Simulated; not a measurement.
**MgF2: response to strain**

MgF2 is deformed so: zz strain of +3 %. What stress and forces result, by LAPW, PAW and all-electron datasets made for the crystal?

Program: an electronic-structure code. Level of theory: DFT LDA, scalar-relativistic. These are calculated values, not measurements.

## (1) Starting point

It takes space group P4_2/mnm (No. 136, tetragonal). Conventional cell: a = 4.621 Å, b = 4.621 Å, c = 3.016 Å, α = 90.00°, β = 90.00°, γ = 90.00°. Mg (site symmetry mmm) is surrounded by 6 F at 1.98 Å. F (site symmetry m2m) has 3 Mg at 1.98 Å as nearest neighbours.

Coordinates:

```xyz
6
Lattice="4.6213 0.0000 0.0000 0.0000 4.6213 0.0000 0.0000 0.0000 3.0159" Properties=species:S:1:pos:R:3 pbc="T T T"
Mg    0.0000    0.0000    0.0000
Mg    2.3106    2.3106    1.5080
F     1.3993    1.3993    0.0000
F     0.9113    3.7100    1.5080
F     3.2220    3.2220    0.0000
F     3.7100    0.9113    1.5080
```

Atoms are numbered in the order of the input: Mg1, Mg2, F3, F4, F5, F6.

## (2) After the deformation

Space group P4_2/mnm before, P4_2/mnm after.

## (3) Full-potential LAPW

The input, input.yaml:

```yaml
crystal:
  lattice:
    - [4.6213, 0.0, 0.0]
    - [0.0, 4.6213, 0.0]
    - [0.0, 0.0, 3.106377]
  atoms:
    - { symbol: Mg, position: [0.0, 0.0, 0.0] }
    - { symbol: Mg, position: [0.5, 0.5, 0.5] }
    - { symbol: F, position: [0.3028, 0.3028, 0.0] }
    - { symbol: F, position: [0.1972, 0.8028, 0.5] }
    - { symbol: F, position: [0.6972, 0.6972, 0.0] }
    - { symbol: F, position: [0.8028, 0.1972, 0.5] }
kpoints:
  mp_grid: { grid: [5, 5, 7] }
  band_path:
    path:
      - [0.0, 0.0, 0.0]
      - [0.0, 0.5, 0.0]
      - [0.5, 0.5, 0.0]
      - [0.0, 0.0, 0.0]
      - [0.0, 0.0, 0.5]
      - [0.0, 0.5, 0.5]
      - [0.5, 0.5, 0.5]
      - [0.0, 0.0, 0.5]
      - [0.0, 0.5, 0.0]
    npoints: 5
scf:
  occupations: { method: fermi_dirac, width: 0.02 }
hamiltonian:
  xc: lda
  pseudopotentials: { kind: all_electron, lapw: { basis_error: 0.001 } }
output:
  forces: true
  stress: true
  eigenvalues: true
```

Command:

```bash
> dft run input.yaml --threads 2 --pin off --max-ram 8192MiB --backend cpu --events-out ev --progress --plain --runs-dir out
```

Standard output, shortened:

```text
LAPW: plane waves up to 9.828 Å⁻¹, error target 1.0e-3 eV per atom; small_component_spin mean_spin; F in spheres of 0.978 Å, 7 of its electrons in bands, Dirac shells []; Mg in spheres of 1.001 Å, 10 of its electrons in bands, Dirac shells []
[...]
Pseudopotentials: kind: all_electron
Pseudopotential: Mg, LAPW, valence charge 10, Koelling and Harmon's equation, gaussian nucleus
Pseudopotential: F, LAPW, valence charge 7, Koelling and Harmon's equation, gaussian nucleus
Functional definition: SPW92
[...]
Crystal: 6 atoms, lattice volume = 66.341 Å³
Basis set: ecut = 367.99973665994594 eV, 1065 PW (Γ), exchange–correlation at level 2
Bands: 30, of which v1, the nominal top of the filled ones, is band 24 counted from 1 (23 counted from 0)
Symmetry: 16 space group operations
Space group: P42/mnm (ITA 136), of the structure as read, at distance tolerance 4.0e-5 Å
k-points: 24 of 175
[...]
SCF iter   1: F=—  HF=-21688.276588 eV  |F-HF|=—  |Δ(HF+E_count)|=         —  Δρ=6.83e-2  dr2=3.05e0  ethr=6.36e-3  ⟨swp⟩=2.0  Hψ=4699  notcnv=0
[...]
SCF iter   7: F=-21685.769236 eV  HF=-21685.769236 eV  |F-HF|=6.37e-8  |Δ(HF+E_count)|=   5.99e-8  Δρ=7.21e-6  dr2=3.86e-8  ethr=2.88e-9  ⟨swp⟩=2.2  Hψ=2024  notcnv=0
[...]
NSCF: frozen V_eff on 41 k-points
SCF converged after 7 iterations
Free energy (F): -21685.769236 eV
[...]
E sigma→0 (E₀):  -21685.769236 eV
Fermi energy:    5.043694 eV
[...]
--- Forces (eV/Å), atoms counted from 1 ---
  atom   1  Mg    -0.00000000     0.00000000     0.00000000
  atom   2  Mg    -0.00000000    -0.00000000     0.00000000
  atom   3  F      0.08073586     0.08073586     0.00000000
  atom   4  F     -0.08073586     0.08073586     0.00000000
  atom   5  F     -0.08073586    -0.08073586     0.00000000
  atom   6  F      0.08073586    -0.08073586     0.00000000
[...]
--- Stress (GPa, compression-positive) ---
       -5.082030       0.000000       0.000000
        0.000000      -5.082030       0.000000
        0.000000       0.000000      -7.854008
  P = ⅓ Tr σ = -6.0060 GPa (-60.060 kbar)
--- Band table (eV; the first three rows and the last of 24) ---
[...]
```

Wall time 14 s (2 threads of Arm Neoverse V2, shared host); peak memory 0.4 GiB.

Read from it: pressure -6.01 GPa; gap 6.64 eV, direct at Γ; largest force 0.114 eV/Å.

## (4) PAW with frozen cores

The input, input.yaml:

```yaml
crystal:
  lattice:
    - [4.6213, 0.0, 0.0]
    - [0.0, 4.6213, 0.0]
    - [0.0, 0.0, 3.106377]
  atoms:
    - { symbol: Mg, position: [0.0, 0.0, 0.0] }
    - { symbol: Mg, position: [0.5, 0.5, 0.5] }
    - { symbol: F, position: [0.3028, 0.3028, 0.0] }
    - { symbol: F, position: [0.1972, 0.8028, 0.5] }
    - { symbol: F, position: [0.6972, 0.6972, 0.0] }
    - { symbol: F, position: [0.8028, 0.1972, 0.5] }
kpoints:
  mp_grid: { grid: [5, 5, 7] }
scf:
  occupations: { method: fermi_dirac, width: 0.02 }
hamiltonian:
  xc: lda
  pseudopotentials: { kind: paw }
output:
  forces: true
  stress: true
  eigenvalues: true
  efg: { contact_densities: true }
```

Command:

```bash
> dft run input.yaml --threads 2 --pin off --max-ram 8192MiB --backend cpu --events-out ev --progress --plain --runs-dir out
```

Standard output:

```text
Engine: dft
Pseudopotentials: kind: paw
Pseudopotential: Mg, paw, valence charge 10, recommended cutoff 420 eV (normal)
Pseudopotential: F, paw, valence charge 7, recommended cutoff 420 eV (normal)
[... 1 set-up line as earlier in the session ...]
  exchange = slater_x
  correlation = pw_c
Crystal: 6 atoms, lattice volume = 66.341 Å³
Basis set: ecut = 420 eV, 1267 PW (Γ)
Bands: 30, of which v1, the nominal top of the filled ones, is band 24 counted from 1 (23 counted from 0)
[... 2 set-up lines as earlier in the session ...]
k-points: 24 of 175
Non-local potential: Mg, projectors of the file, l = 0: 3, l = 1: 2, l = 2: 1
Non-local potential: F, projectors of the file, l = 0: 2, l = 1: 2, l = 2: 1
PAW form: soft (Blöchl's): semilocal exchange-correlation on the pseudo side does not see the compensation charge
PAW frozen core: Mg, regenerated for the run's functional, and the local potential with it (the file was generated under x = pbe(κ = 0.804, μ = 0.2195149727645171), c = pbe(β = 0.06672455060314922))
PAW frozen core: F, regenerated for the run's functional, and the local potential with it (the file was generated under x = pbe(κ = 0.804, μ = 0.2195149727645171), c = pbe(β = 0.06672455060314922))
PAW one-centre angular grid: Mg, 110 points (default); XC on 64 Gauss nodes
PAW one-centre angular grid: F, 110 points (default); XC on 64 Gauss nodes
Initial density: superposition of atomic densities (neutral atoms: chi_scale 0, normalization atom), corrected by the library's trained network
Initial wavefunctions: pseudopotential atomic-orbital guess
Functional: x = slater, c = lda
SCF iter   1: F=—  HF=-6988.672432 eV  |F-HF|=—  |Δ(HF+E_count)|=         —  Δρ=2.13e-2  dr2=2.06e-1  ethr=1.77e-3  ⟨swp⟩=6.0  Hψ=3304  notcnv=0
preconditioner: auto → Resta (q_TF=auto, 2.585 Å⁻¹)  ε∞=2.9  [insulator: Δε(μ)=6.395 eV  Ē_g=18.872 eV  σ=0.020 eV  W_gap=1.00  n_scr=18 (ndim 8)  ℏωp=25.8 eV  f_vac=0.097  D(μ)=0.00/eV (n_scr^D=0)  ε∞_Penn≈2.9]
SCF iter   2: F=—  HF=-6988.603606 eV  |F-HF|=—  |Δ(HF+E_count)|=   6.88e-2  Δρ=5.05e-3  dr2=4.71e-3  ethr=4.28e-4  ⟨swp⟩=2.0  Hψ=1307  notcnv=0  defer=41
SCF iter   3: F=—  HF=-6988.601458 eV  |F-HF|=—  |Δ(HF+E_count)|=   2.15e-3  Δρ=2.02e-3  dr2=1.49e-3  ethr=9.82e-6  ⟨swp⟩=2.0  Hψ=1310  notcnv=0  defer=17
automatic band count: iteration 3 solves 29 bands in place of 30: the levels show a gap, and the empty bands left out lie too high to hold charge; the band table lists the bands solved (type scf.n_extra_bands for more)
SCF iter   4: F=—  HF=-6988.600965 eV  |F-HF|=—  |Δ(HF+E_count)|=   4.93e-4  Δρ=3.91e-4  dr2=5.29e-5  ethr=3.10e-6  ⟨swp⟩=2.0  Hψ=1233  notcnv=0  defer=17
SCF iter   5: F=—  HF=-6988.600956 eV  |F-HF|=—  |Δ(HF+E_count)|=   8.33e-6  Δρ=5.13e-5  dr2=7.47e-7  ethr=1.10e-7  ⟨swp⟩=2.0  Hψ=1059  notcnv=0  defer=17
SCF iter   6: F=-6988.600957 eV  HF=-6988.600957 eV  |F-HF|=1.96e-10  |Δ(HF+E_count)|=   4.43e-7  Δρ=3.39e-6  dr2=5.51e-9  ethr=2.08e-10  ⟨swp⟩=7.6  Hψ=2853  notcnv=0
SCF 1 converged in 6 iterations: F = -6988.600957 eV  dr2 = 5.51e-9
SCF converged after 6 iterations
Free energy (F): -6988.600957 eV
Harris-Foulkes:  -6988.600957 eV  (|F-HF|=1.96e-10)
Internal energy: -6988.600957 eV  (E = F + TS)
E sigma→0 (E₀):  -6988.600957 eV
Fermi energy:    5.209672 eV
--- Per-component energies (eV) ---
  E_band       = -837.199838
  E_kinetic    = 979.105287
  E_local      = -5319.510413  (includes V_loc(G=0)·N_el)
  E_nonlocal   = 494.542741
  E_hartree    = 1908.137855
  E_xc         = -371.787869
  E_vxc        = -481.693431  (∫ρ·V_xc dr)
  E_paw        = -1293.312922  (= ΣΔE_a)
  E_vpaw       = -325.925648  (= ΣTr[D̂ρ^β])
  E_aug_tail   = 0.008240  (compensation charges beyond the density's cutoff)
  E_ewald      = -3386.537841
  E_core_change = 0.753966  (= ΣΔE_core)
  E_smearing   = -0.000000  (= −TS)
  E_closure    = -0.000000  (closes the sum)
  Σ components = -6988.600957   (vs F -6988.600957, Δ=0.00e0)
--- Forces (eV/Å), atoms counted from 1 ---
  atom   1  Mg     0.00000000    -0.00000000     0.00000000
  atom   2  Mg     0.00000000     0.00000000     0.00000000
  atom   3  F      0.08086285     0.08086285     0.00000000
  atom   4  F     -0.08086285     0.08086285     0.00000000
  atom   5  F     -0.08086285    -0.08086285     0.00000000
  atom   6  F      0.08086285    -0.08086285     0.00000000
  max |Σ_I F_I| component: 1.39e-17 eV/Å
--- Stress (GPa, compression-positive) ---
       -5.202735       0.000000       0.000000
        0.000000      -5.202735       0.000000
        0.000000       0.000000      -7.996134
  P = ⅓ Tr σ = -6.1339 GPa (-61.339 kbar)
--- PAW observables at the nuclei: V_zz in 10²¹ V/m², potentials from the cell's mean, atoms counted from 1 ---
  atom   1  Mg V_zz =    +0.849094   η = 0.2892   by run symmetry: allowed
            electrostatic potential = -1099.444043 V   contact ρ = 7712.387023 e/Å³
  atom   2  Mg V_zz =    +0.849094   η = 0.2892   by run symmetry: allowed
            electrostatic potential = -1099.444043 V   contact ρ = 7712.387023 e/Å³
  atom   3  F  V_zz =    -5.037782   η = 0.2818   by run symmetry: allowed
            electrostatic potential = -735.347397 V   contact ρ = 3083.281353 e/Å³
  atom   4  F  V_zz =    -5.037782   η = 0.2818   by run symmetry: allowed
            electrostatic potential = -735.347397 V   contact ρ = 3083.281353 e/Å³
  atom   5  F  V_zz =    -5.037782   η = 0.2818   by run symmetry: allowed
            electrostatic potential = -735.347397 V   contact ρ = 3083.281353 e/Å³
  atom   6  F  V_zz =    -5.037782   η = 0.2818   by run symmetry: allowed
            electrostatic potential = -735.347397 V   contact ρ = 3083.281353 e/Å³
--- Band table (eV; the first three rows and the last of 24) ---
  k-point 0: bands = ["-68.1541", "-68.1532", "-35.6126", "-35.6126", "-35.5856", "-35.5856", "-35.5835", "-35.5798", "-18.4404", "-17.5783", "-17.5783", "-17.5165", "-2.2043", "-0.6248", "-0.1785", "-0.1785", "-0.0940", "0.0086", "0.6360", "0.6360", "1.1417", "1.5742", "1.5742", "1.8835", "8.5350", "13.5879", "13.5879", "14.9107", "15.8537"]
  k-point 1: bands = ["-68.1537", "-68.1529", "-35.6106", "-35.6106", "-35.5906", "-35.5873", "-35.5856", "-35.5856", "-18.3660", "-17.5679", "-17.5679", "-17.5289", "-2.0806", "-0.4908", "-0.2695", "-0.1200", "-0.1200", "-0.0691", "0.4707", "0.4707", "0.7740", "1.5060", "1.5060", "1.7803", "9.1254", "14.0288", "14.0288", "15.1439", "15.8910"]
  k-point 2: bands = ["-68.1528", "-68.1522", "-35.6065", "-35.6059", "-35.6059", "-35.6043", "-35.5856", "-35.5856", "-18.1706", "-17.5839", "-17.5439", "-17.5439", "-1.7503", "-0.5920", "-0.3562", "-0.1139", "-0.0902", "-0.0902", "0.0769", "0.2650", "0.2650", "1.3176", "1.3176", "1.4751", "10.5431", "15.0772", "15.0772", "15.1019", "16.0488"]
  k-point 23: bands = ["-68.1518", "-68.1518", "-35.6190", "-35.6186", "-35.6019", "-35.6017", "-35.5860", "-35.5856", "-17.7793", "-17.7528", "-17.5769", "-17.5685", "-1.8406", "-1.7803", "-1.0708", "-1.0612", "0.0929", "0.4060", "0.4904", "0.7221", "1.2012", "1.2604", "1.3649", "1.4013", "13.8093", "14.6329", "14.6380", "14.9928", "16.0580"]
```

Wall time 1.3 s (2 threads of Arm Neoverse V2, shared host); peak memory 0.33 GiB.

Result: pressure -6.13 GPa; gap on the k mesh 6.65 eV (an odd mesh misses the zone boundary); largest force 0.114 eV/Å; Vzz Mg1 0.85 (η = 0.29), F3 -5.04 (η = 0.28) (10²¹ V/m²).

(Part 1 of 2 ends here.)
